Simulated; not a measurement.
**All-electron card of ZrCl**

```
CELL_PARAMETERS angstrom
1.70500 0.98438 8.88667
-1.70500 0.98438 8.88667
0.00000 -1.96876 8.88667
ATOMIC_POSITIONS crystal
Zr 0.12760 0.12760 0.12760
Zr 0.87240 0.87240 0.87240
Cl 0.37080 0.37080 0.37080
Cl 0.62920 0.62920 0.62920
```

Atom numbers follow the list: Zr1, Zr2, Cl3, Cl4.

The geometry is COD entry 1530903, unchecked; take it as a test cell.

Methods: DFT, PBE, all-electron LAPW, scalar-relativistic; DFT, PBE, PAW with the program's default frozen-core files, scalar-relativistic.

For LAPW: a Γ-centred 9×9×9 k mesh, Fermi–Dirac smearing of 0.02 eV, basis error target 0.5 meV/atom, no spin polarisation. PAW takes a cutoff of 420 eV at this cell. The runs share mesh, smearing and spin set-up. Values come from LAPW unless marked.

* Largest force: 5.471 eV/Å on Zr1
* Density of states at the Fermi level (0.2 eV bin): 0.31 states/eV per cell
* Löwdin charges (with 0.24 e of the cell spilling out of the atomic basis, so their sizes and signs hang on that basis): Zr1 0.38, Cl3 -0.26 e
* Bader charges (from the PAW run): Zr1 +0.56, Cl3 -0.56 e
* Volume per atom: 22.37 Å³

(1) Predict this quantity. Stress xx, yy, zz (compression positive).

(2) Predict this quantity. Band gap.

(3) Pressure at this cell: what does the calculation give?

Answers

(1) 2.55, 2.55, -4.35 GPa.

(2) None at this level of theory (metallic, semimetallic, or a small gap that the functional closes).

(3) 2.5 kbar.

Timing: of two timed runs behind this (inputs of 4 atoms), the shorter took 55 s of wall time and the longer 1.8 min, on one thread (processor not recorded). Launch command: `dft run input.yaml --threads 1 --pin off --max-ram 3072MiB --backend cpu --events-out ev --progress --plain --runs-dir out`. The program was a development build.
